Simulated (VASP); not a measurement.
NdAl: single point with LDA

Crystal: NdAl.

```xyz
2
Lattice="3.7300 0.0000 0.0000 0.0000 3.7300 0.0000 0.0000 0.0000 3.7300" Properties=species:S:1:pos:R:3 pbc="T T T"
Nd    1.8650    1.8650    1.8650
Al    0.0000    0.0000    0.0000
```

```json
{"Program": "VASP 6.6.1", "Task": "single point", "Functional": "LDA", "Potentials or basis": "VASP PAW PBE potentials, release 64 (Nd, Al)", "Cutoff": "520 eV", "k mesh": "8 × 8 × 8", "Occupations": "fermi-dirac, width 0.05 eV", "Spin": "collinear spin, typed start", "Starting moments": "[3.0, 0.0] μB", "Dipole correction": "no", "Further INCAR settings": "ALGO = Normal; EDIFF = 1e-06; NBANDS = 20"}
```

```
Pressure                                              : -4.5 GPa
Band gap on the k mesh                                : none (metal or under the smearing width)
Net moment                                            : 3.58 μB per cell
Site moments                                          : Nd +3.14; Al -0.00 μB
Valence electrons inside the program's atomic spheres : Nd 11.15; Al 0.78
```

Levels at points of the mesh, in eV from the Fermi level:
Spin up:
```
           k point  band 8  band 9  band 10  band 11  band 12  band 13  band 14  band 15
(0.00, 0.00, 0.00)   -0.12   -0.12    -0.12    -0.08     0.15     0.15     0.15     3.78
(0.50, 0.00, 0.00)   -0.10   -0.05     0.02     0.02     0.26     0.26     0.39     0.88
(0.50, 0.50, 0.00)   -0.27   -0.23    -0.05    -0.05     0.13     0.32     0.61     0.61
(0.50, 0.50, 0.50)   -2.25   -0.05    -0.05    -0.05     0.30     0.30     0.30     0.48
```
Spin down:
| k point | band 4 | band 5 | band 6 | band 7 | band 8 | band 9 | band 10 | band 11 |
| --- | --- | --- | --- | --- | --- | --- | --- | --- |
| (0.00, 0.00, 0.00) | -16.93 | -6.62 | -0.18 | -0.18 | 1.83 | 1.83 | 1.83 | 1.85 |
| (0.50, 0.00, 0.00) | -16.86 | -4.03 | -3.02 | 0.91 | 1.21 | 1.21 | 1.47 | 1.89 |
| (0.50, 0.50, 0.00) | -16.80 | -4.57 | -0.19 | -0.19 | 0.21 | 1.93 | 2.05 | 2.08 |
| (0.50, 0.50, 0.50) | -17.37 | -2.18 | -2.18 | -2.18 | -1.98 | 2.02 | 2.02 | 2.02 |

Wall time 61 s on 1 thread of Intel(R) Xeon(R) Platinum 8375C CPU @ 2.90GHz (Ice Lake) (shared host), peak memory 0.2 GiB.

Caveat: the magnetic or orbital state may not be the lowest; the PAW data sets were made with another functional, which shifts forces and pressure a little; spin-orbit coupling is left out, which moves the levels of the heavy elements; without U or exact exchange the f levels are misplaced, which can close gaps and shift moments and volumes. The state reached can hang on the start; a lower one may exist.
